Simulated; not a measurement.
Energy ranking of I structures

Level of theory: DFT r2SCAN, scalar-relativistic, plane waves, PAW. Settings: cutoff 500 eV, Γ-centred meshes no coarser than 0.19 Å⁻¹ for metals and 0.3 Å⁻¹ for insulators (2π included), Gaussian smearing.

All energies are static (0 K, no zero-point motion). Only the structures computed here compete, so a lower one can exist. For metals, differences of a few meV/atom aren't resolved. No dispersion correction is applied, so the spacing between layers, chains or molecules is poorly fixed, and with it the volume and density (I Cmce, I C2/m, I Immm, I P6/mmm, I I4/mmm). Spin–orbit coupling is left out. No run is spin-polarised.

```csv
#,started from,space group,atoms,V (Å³/atom),ΔE (meV/atom),gap on mesh (eV)
1,database cell,Cmce (No. 64),4,44.2,0,1.24
2,database cell,C2/m (No. 12),1,43.5,83,0.00
3,database cell,Immm (No. 71),1,44.1,94,0.00
4,"lonsdaleite type, changed",P6_3/mmc (No. 194),4,50.1,96,0.34
5,"omega type, changed",P6/mmm (No. 191),3,45.6,128,0.00
6,"simple hexagonal type, changed",P6/mmm (No. 191),1,46.3,130,0.00
7,database cell,I4/mmm (No. 139),1,41.0,142,0.00
8,"grey arsenic (A7) type, changed",R-3m (No. 166),1,41.1,392,0.00
9,"alpha-mercury type, changed",R-3m (No. 166),1,40.4,394,0.00
10,simple cubic type,Pm-3m (No. 221),1,41.1,395,0.00
11,"graphite type, changed",P6_3/mmc (No. 194),4,57.1,410,0.00
12,"dhcp type, changed",P6_3/mmc (No. 194),4,38.9,411,0.00
13,"samarium (9R) type, changed",R-3m (No. 166),3,38.7,414,0.00
14,"hcp type, changed",P6_3/mmc (No. 194),2,38.0,414,0.00
15,beta-tungsten (A15) type,Pm-3n (No. 223),8,35.7,442,0.00
16,beta-tin type,I4_1/amd (No. 141),2,42.1,447,0.00
17,bcc type,Im-3m (No. 229),1,35.9,501,0.00
18,fcc type,Fm-3m (No. 225),1,35.4,526,0.00
19,diamond type,Fd-3m (No. 227),2,59.8,691,0.00
```

The lowest structure: Space group Cmce (No. 64), orthorhombic, a = 7.735 Å, b = 4.636 Å, c = 9.857 Å. I has 1 I at 2.77 Å.

```xyz
4
Lattice="3.8675 -2.3182 0.0000 3.8675 2.3182 0.0000 0.0000 0.0000 9.8572" Properties=species:S:1:pos:R:3 pbc="T T T"
I     3.8675   -1.5971    8.6741
I     3.8675    0.7211    6.1116
I     3.8675    1.5971    1.1830
I     3.8675   -0.7211    3.7455
```

The second: Space group C2/m (No. 12), monoclinic, a = 4.818 Å, b = 7.683 Å, c = 2.948 Å, β = 127.1°. Around I lie 2 I at 2.95 Å.

Cost: 24 of the runs behind this (r2SCAN cell relaxation) took 6 s to 6.1 min of wall time each (median 93 s), on 1 to 2 threads of various Arm Neoverse and Intel Xeon processors (where recorded). Some hosts were shared, and the program was a development build.
